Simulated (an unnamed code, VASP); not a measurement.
# One calculation of HfS2, two programs

File INCAR:

```
SYSTEM = HfS2
PREC = Accurate ; ENCUT = 500
EDIFF = 1E-6 ; ISMEAR = -1
SIGMA = 0.05 ; LREAL = .False.
LASPH = .True. ; NELM = 80
ALGO = Normal ; ISIF = 2
LWAVE = .False. ; LCHARG = .False.
LMAXMIX = 4 ; GGA = PE
```

The input KPOINTS:

```
regular mesh
0
Gamma
  8 8 5
  0 0 0
```

The input POSCAR:

```
HfS2
1.0
    3.6396641800      0.0000000000      0.0000000000
   -1.8198320900      3.1520416411      0.0000000000
    0.0000000000      0.0000000000      6.0555624700
Hf S
1 2
Direct
    0.0000000000      0.0000000000      0.0000000000
    0.3333333333      0.6666666667      0.2360479500
    0.6666666667      0.3333333333      0.7639520500
```

File KPOINTS_OPT:

```
path GMKGALHA,LM,KH
10
line-mode
reciprocal
 0.0000000000  0.0000000000  0.0000000000  G
 0.5000000000  0.0000000000  0.0000000000  M

 0.5000000000  0.0000000000  0.0000000000  M
 0.3333333333  0.3333333333  0.0000000000  K

 0.3333333333  0.3333333333  0.0000000000  K
 0.0000000000  0.0000000000  0.0000000000  G

 0.0000000000  0.0000000000  0.0000000000  G
 0.0000000000  0.0000000000  0.5000000000  A

 0.0000000000  0.0000000000  0.5000000000  A
 0.5000000000  0.0000000000  0.5000000000  L

 0.5000000000  0.0000000000  0.5000000000  L
 0.3333333333  0.3333333333  0.5000000000  H

 0.3333333333  0.3333333333  0.5000000000  H
 0.0000000000  0.0000000000  0.5000000000  A

 0.5000000000  0.0000000000  0.5000000000  L
 0.5000000000  0.0000000000  0.0000000000  M

 0.3333333333  0.3333333333  0.0000000000  K
 0.3333333333  0.3333333333  0.5000000000  H
```

Contents of input.yaml:

```yaml
crystal:
  lattice:
    - [3.63966418, 0.0, 0.0]
    - [-1.81983209, 3.1520416411, 0.0]
    - [0.0, 0.0, 6.05556247]
  atoms:
    - { symbol: Hf, position: [0.0, 0.0, 0.0] }
    - { symbol: S, position: [0.3333333333, 0.6666666667, 0.23604795] }
    - { symbol: S, position: [0.6666666667, 0.3333333333, 0.76395205] }
hamiltonian:
  xc: pbe
  pseudopotentials: { kind: paw }
kpoints:
  mp_grid: { grid: [8, 8, 5] }
  band_path:
    path:
      - [[0.0, 0.0, 0.0], [0.5, 0.0, 0.0], [0.3333333333, 0.3333333333, 0.0], [0.0, 0.0, 0.0], [0.0, 0.0, 0.5], [0.5, 0.0, 0.5], [0.3333333333, 0.3333333333, 0.5], [0.0, 0.0, 0.5]]
      - [[0.5, 0.0, 0.5], [0.5, 0.0, 0.0]]
      - [[0.3333333333, 0.3333333333, 0.0], [0.3333333333, 0.3333333333, 0.5]]
    npoints: 14
scf:
  occupations: { method: fermi_dirac, width: 0.05 }
  n_extra_bands: 7
output:
  forces: true
  stress: true
  eigenvalues: true
  fatbands: false
  write_density: true
  write_potential: true
  elf: true
  volumetric_format: npy
```

The cell is a database's computed one.

Alike in both runs: task band structure; functional PBE; k mesh 8 × 8 × 5; occupations fermi-dirac, width 0.05 eV; no spin polarisation.

|  | VASP | unnamed code |
| --- | --- | --- |
| version | VASP 6.6.1 | unnamed code |
| potentials or method | VASP PAW PBE potentials, release 54 (Hf, S) | unnamed-code PAW |
| plane-wave cutoff (eV) | 500 | 420 |
| valence electrons in the cell | 16 | 38 |

The unnamed code gave:

| Property | Result |
| --- | --- |
| gap on the k mesh at the Fermi level (eV) | 1.20 |
| least direct gap on the mesh (eV) | 1.92 |
| gap along the band path (eV) | 1.18 |
| pressure (GPa) | 1.9 |
| largest component of the traceless stress (GPa) | 0.56 |
| rms of the force components (eV/Å) | 0.102 |

Question: Estimate VASP's values.

Answer: gap on the k mesh at the Fermi level (eV): 1.20; least direct gap on the mesh (eV): 1.91; gap along the band path (eV): 1.18; pressure (GPa): 0.9; largest component of the traceless stress (GPa): 0.80; rms of the force components (eV/Å): 0.055.

Atom by atom the forces differ by 0.047 eV/Å (rms over components). With one functional, cell and mesh, what is left measures potentials, basis and numerics. The two sets of potentials don't hold the same shells in valence.

Caveats: spin-orbit coupling is left out, which moves the levels of the heavy elements; this functional lacks dispersion, which binds the layers, so the pressure and a relaxed spacing across them are unreliable.

Run times:

- unnamed code: 14 s of wall time on 2 threads of an Intel Xeon at 2.5 GHz (Skylake/Cascade Lake), started by `dft run input.yaml --threads 2 --pin off --max-ram 5632MiB --backend cpu --events-out ev --progress --plain --runs-dir out`.

Each run was timed once on a host shared with other jobs, which can slow it. A run may also have computed things that aren't shown. The unnamed code was a development build. These times show the scale of the cost.
